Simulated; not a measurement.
# SmSb (Fm-3m): settings compared

Aim: see how the results for SmSb move with the level of theory and the settings. Levels: LDA, PBEsol. Tasks: band structure.

All numbers are computed with an electronic-structure code; they aren't measurements. Logs are shortened: lines on timing, memory, paths and dates and some standing lists are left out, and cuts for length are marked.

### Step 1. Starting point

The structure is cubic, space group Fm-3m (No. 225). The conventional cell has a = 6.268 Å, b = 6.268 Å, c = 6.268 Å, α = 90.00°, β = 90.00°, γ = 90.00°. Sm (site symmetry m-3m) is surrounded by 6 Sb at 3.13 Å. Around Sb (site symmetry m-3m) lie 6 Sm at 3.13 Å.

### Step 2. Band structure, LDA, non-collinear spin, ferromagnetic start, spin-orbit coupling

The input, input.yaml:

```yaml
crystal:
  lattice:
    - [0.0, 3.134, 3.134]
    - [3.134, 0.0, 3.134]
    - [3.134, 3.134, 0.0]
  atoms:
    - { symbol: Sm, position: [0.5, 0.5, 0.5], spin: 5.001, spin_axis: [3.536, 3.536, 0.0] }
    - { symbol: Sb, position: [0.0, 0.0, 0.0] }
hamiltonian:
  xc: lda
  pseudopotentials: { kind: paw_fr }
magnetization:
  noncollinear: true
  spin_orbit: true
kpoints:
  mp_grid: { grid: [5, 5, 5] }
  band_path:
    path:
      - [[0.0, 0.0, 0.0], [0.5, 0.0, 0.5], [0.5, 0.25, 0.75], [0.375, 0.375, 0.75], [0.0, 0.0, 0.0], [0.5, 0.5, 0.5], [0.625, 0.25, 0.625], [0.5, 0.25, 0.75], [0.5, 0.5, 0.5], [0.375, 0.375, 0.75]]
      - [[0.625, 0.25, 0.625], [0.5, 0.0, 0.5]]
    npoints: 14
scf:
  occupations: { method: fermi_dirac, width: 0.05 }
  n_extra_bands: 6
output:
  forces: true
  stress: true
  eigenvalues: true
  fatbands: true
```

Potentials or basis: built-in PAW.

Started as:

```bash
dft run input.yaml --threads 2 --pin off --max-ram 5632MiB --backend cpu --events-out ev --progress --plain --runs-dir out
```

Log:

```text
Warning: output.stress: scf.convergence.dr2_threshold = 1e-7 eV (the SCF's general default) is looser than the 2e-10 eV advised for a printed stress (1e-10 eV for each atom of the cell: 2). What an SCF threshold leaves in a stress goes as its square root, and in the free energy as the threshold itself, and one threshold admits the most on a small cell: of the crystals measured, under no hybrid functional and no lock of the moments, on runs that ended without the residual-converged pass, on stresses that held no estimate of that error, the worst erred by over 100 MPa in a component at 1e-7 eV an atom and by under 5 at 1e-10. Set scf.convergence.dr2_threshold to 2e-10 eV or tighter. The threshold is an SCF's pass mark: one that does not reach it within its budget of iterations ends unconverged, or closes short of it on a stop that the run arms, and scf.convergence.dr2_threshold's page says what that costs each kind of run
Warning: RAYON_NUM_THREADS=2 ignored (pool sized by the plan → 2); use --threads N
Sm: projections on atomic orbitals take those of the free atom [Kr 4d10] 4f6 5s2 5p6 5d0 6s2, of charge +0.00 (hamiltonian.pseudopotentials.projection_atoms); the dataset's partial waves leave at most 1.0e-3 of an orbital's norm unspanned inside its sphere
scf.n_extra_bands = 6 over 31 filled bands (N_el = 31.0): the run solves 37 bands
Engine: dft, x86_64-unknown-linux-gnu
Pseudopotentials: kind: paw_fr
Pseudopotential: Sm, paw_fr, valence charge 16, recommended cutoff 420 eV (normal), Sm.paw#standard-fr
Pseudopotential: Sb, paw_fr, valence charge 15, recommended cutoff 420 eV (normal), Sb.paw#standard-fr
Functional definition: SPW92
  exchange = slater_x
  correlation = pw_c
Crystal: 2 atoms, lattice volume = 61.564 Å³
Basis set: ecut = 420 eV, 1243 PW (Γ)
Bands: 37, of which v1, the nominal top of the filled ones, is band 31 counted from 1 (30 counted from 0)
Symmetry: 4 space group operations + 4 with time reversal
Magnetic group: BNS 71.536 (UNI 634), of the structure as read, at distance tolerance 3.9e-5 Å
k-points: 27 of 125 (time reversal used)
Projection manifold: j_resolved (fully-relativistic pseudo-atomic orbitals)
Non-local potential: Sm, projectors of the file, l = 0: 3, l = 1: 4, l = 2: 4, l = 3: 6
Non-local potential: Sb, projectors of the file, l = 0: 2, l = 1: 4, l = 2: 4, l = 3: 4
PAW form: soft (Blöchl's): semilocal exchange-correlation on the pseudo side does not see the compensation charge
PAW frozen core: Sm, regenerated for the run's functional, and the local potential with it (the file was generated under x = pbe(κ = 0.804, μ = 0.2195149727645171), c = pbe(β = 0.06672455060314922))
PAW frozen core: Sb, regenerated for the run's functional, and the local potential with it (the file was generated under x = pbe(κ = 0.804, μ = 0.2195149727645171), c = pbe(β = 0.06672455060314922))
PAW one-centre angular grid: Sm, 590 points (default); XC on 64 Gauss nodes
PAW one-centre angular grid: Sb, 590 points (default); XC on 64 Gauss nodes
Initial density: superposition of atomic densities (chi_scale 0.1, normalization cell, long waves kept (reshape's long-wave potential 0.00 eV rms))
Starting moments: Σ|m| = 5.001 μB on 1 of 2 sites
Initial wavefunctions: pseudopotential atomic-orbital guess
Functional: x = slater, c = lda
SCF iter   1: F=—  HF=-14400.608293 eV  |F-HF|=—  |Δ(HF+E_count)|=         —  Δρ=3.86e-1  dr2=1.03e2  dr2_m=1.67e1  ethr=3.10e-3  |M|=5.87e0 ∫|m|=5.87e0 μB  |m|>n=0.0e0 m-floor=0.0e0 τ_xc=7.9e-17  β_m=1.00  ⟨swp⟩=5.6  Hψ=4503  notcnv=0
preconditioner: auto → Kerker (q_TF=auto, 2.433 Å⁻¹)  [metal: Δε(μ)=0.005 eV  Ē_g=13.287 eV  σ=0.050 eV  W_gap=0.02  n_scr=14 (ndim 8)  ℏωp=25.5 eV  f_vac=0.000  D(μ)=13.15/eV (n_scr^D=258)]
spin=Noncollinear: Kerker preconditioning applied to the charge; magnetization (m_x, m_y, m_z) channels mix plain (no charge-response kernel on spin).
SCF iter   2: F=—  HF=-14413.288114 eV  |F-HF|=—  |Δ(HF+E_count)|=    1.27e1  Δρ=6.39e-1  dr2=2.25e2  dr2_m=2.20e1  ethr=3.10e-3  |M|=1.19e0 ∫|m|=1.19e0 μB  |m|>n=0.0e0 m-floor=0.0e0 τ_xc=8.7e-17  β_m=0.30  ⟨swp⟩=11.9  Hψ=6972  notcnv=1  defer=3
SCF iter   3: F=—  HF=-14395.779535 eV  |F-HF|=—  |Δ(HF+E_count)|=    1.75e1  Δρ=1.52e-1  dr2=1.86e0  dr2_m=6.51e0  ethr=3.10e-3  |M|=4.83e0 ∫|m|=4.95e0 μB  |m|>n=0.0e0 m-floor=0.0e0 τ_xc=4.8e-17  β_m=1.00  ⟨swp⟩=10.6  Hψ=6284  notcnv=1  defer=18
SCF iter   4: F=—  HF=-14393.121369 eV  |F-HF|=—  |Δ(HF+E_count)|=    2.66e0  Δρ=1.05e-1  dr2=5.16e0  dr2_m=3.11e0  ethr=3.10e-3  |M|=6.06e0 ∫|m|=6.10e0 μB  |m|>n=4.8e-4 m-floor=0.0e0 τ_xc=2.0e-16  β_m=1.00  ⟨swp⟩=10.6  Hψ=3816  notcnv=0  defer=9
SCF iter   5: F=—  HF=-14394.749289 eV  |F-HF|=—  |Δ(HF+E_count)|=    1.63e0  Δρ=5.17e-2  dr2=1.55e0  dr2_m=2.53e-1  ethr=3.10e-3  |M|=5.77e0 ∫|m|=5.85e0 μB  |m|>n=0.0e0 m-floor=0.0e0 τ_xc=1.4e-16  β_m=1.00  ⟨swp⟩=5.6  Hψ=2351  notcnv=0  defer=3
SCF iter   6: F=—  HF=-14396.326138 eV  |F-HF|=—  |Δ(HF+E_count)|=    1.58e0  Δρ=6.58e-2  dr2=1.66e0  dr2_m=6.82e-1  ethr=3.10e-3  |M|=5.04e0 ∫|m|=5.24e0 μB  |m|>n=0.0e0 m-floor=0.0e0 τ_xc=8.2e-17  β_m=0.30  ⟨swp⟩=9.1  Hψ=4308  notcnv=0  defer=28
Mixer restart at iter 6: flushing history
spin-set hold released at iteration 6 (site moments contracting): the magnetisation degrees of freedom join the quasi-Newton model from the next iteration; the mixer history was flushed
SCF iter   7: F=—  HF=-14396.624546 eV  |F-HF|=—  |Δ(HF+E_count)|=   2.98e-1  Δρ=9.84e-2  dr2=6.19e0  dr2_m=1.26e0  ethr=3.10e-3  |M|=6.25e0 ∫|m|=6.28e0 μB  |m|>n=0.0e0 m-floor=0.0e0 τ_xc=4.5e-17  β_m=0.20  ⟨swp⟩=8.0  Hψ=3162  notcnv=0  defer=13  recentre
SCF iter   8: F=—  HF=-14396.461344 eV  |F-HF|=—  |Δ(HF+E_count)|=   1.63e-1  Δρ=4.88e-2  dr2=1.23e0  dr2_m=4.12e-1  ethr=3.10e-3  |M|=5.05e0 ∫|m|=5.27e0 μB  |m|>n=0.0e0 m-floor=0.0e0 τ_xc=4.4e-17  β_m=0.14  ⟨swp⟩=7.8  Hψ=2427  notcnv=0  defer=9
SCF iter   9: F=—  HF=-14396.609474 eV  |F-HF|=—  |Δ(HF+E_count)|=   1.48e-1  Δρ=1.51e-2  dr2=8.78e-2  dr2_m=4.02e-2  ethr=3.10e-3  |M|=5.27e0 ∫|m|=5.49e0 μB  |m|>n=0.0e0 m-floor=0.0e0 τ_xc=2.6e-17  β_m=0.28  ⟨swp⟩=4.9  Hψ=1528  notcnv=0  defer=9
SCF iter  10: F=—  HF=-14397.132940 eV  |F-HF|=—  |Δ(HF+E_count)|=   5.23e-1  Δρ=6.08e-2  dr2=9.61e-1  dr2_m=4.75e-1  ethr=2.83e-4  |M|=5.17e0 ∫|m|=5.39e0 μB  |m|>n=0.0e0 m-floor=0.0e0 τ_xc=1.5e-17  β_m=0.28  ⟨swp⟩=8.5  Hψ=3080  notcnv=0  defer=14
SCF iter  11: F=—  HF=-14396.783439 eV  |F-HF|=—  |Δ(HF+E_count)|=   3.50e-1  Δρ=1.63e-2  dr2=1.30e-1  dr2_m=2.90e-2  ethr=2.83e-4  |M|=5.45e0 ∫|m|=5.65e0 μB  |m|>n=0.0e0 m-floor=0.0e0 τ_xc=1.5e-17  β_m=0.29  ⟨swp⟩=7.7  Hψ=3167  notcnv=0  defer=24
SCF iter  12: F=—  HF=-14396.836026 eV  |F-HF|=—  |Δ(HF+E_count)|=   5.26e-2  Δρ=9.88e-3  dr2=1.79e-2  dr2_m=1.22e-2  ethr=2.83e-4  |M|=5.36e0 ∫|m|=5.58e0 μB  |m|>n=0.0e0 m-floor=0.0e0 τ_xc=8.4e-18  β_m=0.25  ⟨swp⟩=7.3  Hψ=2181  notcnv=0  defer=13
SCF iter  13: F=—  HF=-14396.832747 eV  |F-HF|=—  |Δ(HF+E_count)|=   3.28e-3  Δρ=6.91e-3  dr2=7.22e-3  dr2_m=7.28e-3  ethr=5.78e-5  |M|=5.34e0 ∫|m|=5.57e0 μB  |m|>n=0.0e0 m-floor=0.0e0 τ_xc=8.1e-18  β_m=0.62  ⟨swp⟩=5.0  Hψ=1389  notcnv=0  defer=11
SCF iter  14: F=—  HF=-14396.847794 eV  |F-HF|=—  |Δ(HF+E_count)|=   1.50e-2  Δρ=1.83e-2  dr2=6.69e-2  dr2_m=4.44e-2  ethr=2.33e-5  |M|=5.33e0 ∫|m|=5.56e0 μB  |m|>n=0.0e0 m-floor=0.0e0 τ_xc=8.1e-18  β_m=0.52  ⟨swp⟩=7.0  Hψ=2432  notcnv=0  defer=13  recentre
SCF iter  15: F=—  HF=-14396.832288 eV  |F-HF|=—  |Δ(HF+E_count)|=   1.55e-2  Δρ=8.56e-3  dr2=1.54e-2  dr2_m=1.07e-2  ethr=2.33e-5  |M|=5.33e0 ∫|m|=5.55e0 μB  |m|>n=0.0e0 m-floor=0.0e0 τ_xc=8.5e-18  β_m=0.49  ⟨swp⟩=6.4  Hψ=2436  notcnv=0  defer=16
SCF iter  16: F=—  HF=-14396.828575 eV  |F-HF|=—  |Δ(HF+E_count)|=   3.71e-3  Δρ=4.14e-3  dr2=3.58e-3  dr2_m=2.40e-3  ethr=2.33e-5  |M|=5.34e0 ∫|m|=5.56e0 μB  |m|>n=0.0e0 m-floor=0.0e0 τ_xc=8.4e-18  β_m=0.74  ⟨swp⟩=4.6  Hψ=1345  notcnv=0  defer=9
SCF iter  17: F=—  HF=-14396.827867 eV  |F-HF|=—  |Δ(HF+E_count)|=   7.09e-4  Δρ=1.98e-3  dr2=8.39e-4  dr2_m=5.59e-4  ethr=1.15e-5  |M|=5.34e0 ∫|m|=5.56e0 μB  |m|>n=0.0e0 m-floor=0.0e0 τ_xc=8.4e-18  β_m=0.87  ⟨swp⟩=3.1  Hψ=1186  notcnv=0  defer=7
SCF iter  18: F=—  HF=-14396.827697 eV  |F-HF|=—  |Δ(HF+E_count)|=   1.69e-4  Δρ=1.41e-4  dr2=4.72e-6  dr2_m=3.44e-6  ethr=2.71e-6  |M|=5.35e0 ∫|m|=5.57e0 μB  |m|>n=0.0e0 m-floor=0.0e0 τ_xc=8.3e-18  β_m=0.90  ⟨swp⟩=3.1  Hψ=1149  notcnv=0  defer=5
SCF iter  19: F=—  HF=-14396.827705 eV  |F-HF|=—  |Δ(HF+E_count)|=   7.68e-6  Δρ=1.68e-4  dr2=1.81e-5  dr2_m=4.48e-6  ethr=1.52e-8  |M|=5.35e0 ∫|m|=5.57e0 μB  |m|>n=0.0e0 m-floor=0.0e0 τ_xc=8.4e-18  β_m=0.90  ⟨swp⟩=3.0  Hψ=2016  notcnv=0  defer=2
SCF iter  20: F=—  HF=-14396.827704 eV  |F-HF|=—  |Δ(HF+E_count)|=   5.28e-7  Δρ=4.19e-5  dr2=3.29e-7  dr2_m=2.44e-7  ethr=1.52e-8  |M|=5.35e0 ∫|m|=5.57e0 μB  |m|>n=0.0e0 m-floor=0.0e0 τ_xc=8.3e-18  β_m=0.95  ⟨swp⟩=2.1  Hψ=1202  notcnv=0  defer=2
SCF iter  21: F=—  HF=-14396.827705 eV  |F-HF|=—  |Δ(HF+E_count)|=   1.11e-6  Δρ=1.21e-4  dr2=2.88e-6  dr2_m=1.89e-6  ethr=1.06e-9  |M|=5.35e0 ∫|m|=5.57e0 μB  |m|>n=0.0e0 m-floor=0.0e0 τ_xc=8.7e-18  β_m=0.95  ⟨swp⟩=2.6  Hψ=1948  notcnv=0  defer=2
SCF iter  22: F=—  HF=-14396.827704 eV  |F-HF|=—  |Δ(HF+E_count)|=   8.90e-7  Δρ=2.81e-5  dr2=4.72e-7  dr2_m=1.05e-7  ethr=1.06e-9  |M|=5.35e0 ∫|m|=5.57e0 μB  |m|>n=0.0e0 m-floor=0.0e0 τ_xc=8.5e-18  β_m=0.80  ⟨swp⟩=2.3  Hψ=1870  notcnv=0  defer=2
SCF iter  23: F=—  HF=-14396.827704 eV  |F-HF|=—  |Δ(HF+E_count)|=   5.66e-9  Δρ=2.06e-5  dr2=2.64e-7  dr2_m=6.27e-8  ethr=1.06e-9  |M|=5.35e0 ∫|m|=5.57e0 μB  |m|>n=0.0e0 m-floor=0.0e0 τ_xc=8.6e-18  β_m=0.90  ⟨swp⟩=2.2  Hψ=1224  notcnv=0  defer=2
SCF iter  24: F=-14396.827704 eV  HF=-14396.827704 eV  |F-HF|=4.30e-8  |Δ(HF+E_count)|=   9.89e-9  Δρ=8.26e-6  dr2=3.57e-8  dr2_m=9.37e-9  ethr=3.23e-10  |M|=5.35e0 ∫|m|=5.57e0 μB  |m|>n=0.0e0 m-floor=0.0e0 τ_xc=8.5e-18  ⟨swp⟩=12.1  Hψ=6159  notcnv=0
SCF 1 converged in 24 iterations: F = -14396.827704 eV  dr2 = 3.57e-8
NSCF: frozen V_eff on 142 k-points
SCF converged after 24 iterations
Magnetization: |M| = 5.3464 μB,  M = (+3.7805, +3.7805, -0.0000) μB
Absolute magnetization: 5.5682 μB (∫|m|, with the PAW one-centre terms)
  site 0: m = (+3.8013, +3.8013, -0.0000) μB, |m| = 5.3758 μB  (R = 1.29 Å)
  site 1: m = (-0.0659, -0.0659, -0.0000) μB, |m| = 0.0932 μB  (R = 1.29 Å)
Free energy (F): -14396.827704 eV
Harris-Foulkes:  -14396.827704 eV  (|F-HF|=4.30e-8)
Internal energy: -14396.726765 eV  (E = F + TS)
E sigma→0 (E₀):  -14396.777235 eV
Entropy (-TS):   -0.100940 eV (-50.470 meV/atom)
Fermi energy:    10.114110 eV
--- Per-component energies (eV) ---
  E_band       = -173.546542
  E_kinetic    = 547.961029
  E_local      = -3116.325522  (includes V_loc(G=0)·N_el)
  E_nonlocal   = 768.811853
  E_hartree    = 1316.586600
  E_xc         = -314.846037
  E_vxc        = -292.246738  (∫ρ·V_xc dr)
  E_paw        = -10466.468603  (= ΣΔE_a)
  E_vpaw       = -714.913404  (= ΣTr[D̂ρ^β])
  E_aug_tail   = -0.000002  (compensation charges beyond the density's cutoff)
  E_ewald      = -3134.002481
  E_core_change = 1.556398  (= ΣΔE_core)
  E_smearing   = -0.100940  (= −TS)
  E_closure    = -0.000000  (closes the sum)
  Σ components = -14396.827704   (vs F -14396.827704, Δ=0.00e0)
--- Forces (eV/Å), atoms counted from 1 ---
  atom   1  Sm    -0.00000000     0.00000000     0.00000000
  atom   2  Sb     0.00000000    -0.00000000     0.00000000
  max |Σ_I F_I| component: 2.04e-17 eV/Å
--- Stress (GPa, compression-positive) ---
       -0.814038       0.045977       0.000000
        0.045977      -0.814038      -0.000000
       -0.000000      -0.000000      -0.748258
  P = ⅓ Tr σ = -0.7921 GPa (-7.921 kbar)
--- Band table (eV; the first three rows and the last of 27) ---
  k-point 0: bands = ["-29.4376", "-27.1204", "-18.0694", "-18.0647", "-18.0607", "-18.0575", "-16.8296", "-16.8264", "-16.8194", "-16.8160", "-16.8035", "-16.7976", "-11.1402", "-10.5337", "-7.8928", "-7.0951", "-6.5316", "-6.2138", "0.9315", "0.9492", "9.4011", "9.4719", "9.5494", "9.7743", "9.9601", "10.0391", "10.0563", "10.6230", "10.8294", "11.2118", "11.8453", "11.9009", "11.9444", "11.9789", "12.0105", "12.1232", "12.3548"]
  k-point 1: bands = ["-29.4349", "-27.1167", "-18.0696", "-18.0646", "-18.0606", "-18.0577", "-16.8303", "-16.8271", "-16.8204", "-16.8163", "-16.8029", "-16.7971", "-11.1498", "-10.5562", "-7.9084", "-7.1367", "-6.6056", "-6.2317", "1.3529", "1.3945", "8.7446", "9.0038", "9.3591", "9.4287", "9.7080", "9.8157", "9.9234", "9.9917", "10.0581", "10.1539", "10.2821", "10.5058", "10.5234", "12.4445", "12.5576", "12.5972", "12.6713"]
  k-point 2: bands = ["-29.4304", "-27.1107", "-18.0700", "-18.0644", "-18.0606", "-18.0579", "-16.8321", "-16.8278", "-16.8222", "-16.8164", "-16.8019", "-16.7962", "-11.1662", "-10.5925", "-7.9344", "-7.2001", "-6.7230", "-6.2480", "2.2094", "2.2801", "7.0178", "7.1540", "8.8417", "8.9533", "9.1162", "9.2682", "9.5938", "9.7439", "9.9265", "9.9476", "10.0754", "10.0908", "10.1008", "12.7924", "13.1520", "13.4008", "13.4992"]
  k-point 26: bands = ["-29.4280", "-27.1077", "-18.0665", "-18.0636", "-18.0591", "-18.0544", "-16.8257", "-16.8250", "-16.8194", "-16.8134", "-16.8000", "-16.7948", "-11.2098", "-10.5885", "-8.0377", "-7.2158", "-6.6213", "-6.4065", "2.0035", "2.0085", "8.4007", "8.5489", "8.5850", "8.7460", "9.3514", "9.5910", "9.7359", "9.7432", "9.9061", "10.0477", "10.0536", "10.0966", "10.3683", "11.6906", "11.7077", "13.1349", "13.2742"]
```

Wall time 41 s (2 threads of Intel Xeon Platinum 8488C (Sapphire Rapids), shared host); peak memory 0.71 GiB.

What came out:

| Property | Result |
| --- | --- |
| Free energy | -14396.8277 eV |
| Pressure | -0.8 GPa |
| Band gap on the k mesh | none (metal or under the smearing width) |
| Net moment | 5.35 μB per cell |
| Absolute moment | 5.57 μB per cell |

Levels at the corners of the path, in eV from the Fermi level:
```tsv
point	band 28	band 29	band 30	band 31	band 32	band 33	band 34	band 35	band 36	band 37
Γ	0.51	0.72	1.10	1.73	1.79	1.83	1.86	1.90	2.01	2.24
X	-0.15	-0.06	-0.04	0.18	0.20	0.51	0.71	0.81	3.06	3.29
W	-0.38	-0.22	-0.10	-0.06	-0.05	0.04	2.78	2.87	3.08	3.20
K	-0.39	-0.15	-0.14	-0.06	-0.05	0.16	1.92	1.94	3.00	3.15
Γ	0.51	0.72	1.10	1.73	1.79	1.83	1.86	1.90	2.01	2.24
L	-0.38	-0.21	-0.18	-0.05	-0.03	-0.02	2.78	3.06	3.33	3.40
U	-0.31	-0.22	-0.14	-0.06	-0.03	0.15	1.91	1.92	3.04	3.24
W	-0.38	-0.22	-0.10	-0.06	-0.05	0.04	2.78	2.87	3.08	3.20
L	-0.38	-0.21	-0.18	-0.05	-0.03	-0.02	2.78	3.06	3.33	3.40
K	-0.39	-0.15	-0.14	-0.06	-0.05	0.16	1.92	1.94	3.00	3.15
U	-0.31	-0.22	-0.14	-0.06	-0.03	0.15	1.91	1.92	3.04	3.24
X	-0.15	-0.06	-0.04	0.18	0.20	0.51	0.71	0.81	3.06	3.29
```

Moments on the atoms (μB; x, y, z):
```
Sm   3.60  3.60  0.00
Sb  -0.04 -0.04  0.00
```

Caveat: the magnetic or orbital state may not be the lowest; without U or exact exchange the f levels are misplaced, which can close gaps and shift moments and volumes; the PAW data sets come from PBE, with cores solved anew for the run's functional, which leaves a small shift of forces and pressure; the thresholds are loose for stress. The state reached can hang on the start; a lower one may exist.

[end of part 1 of 2]
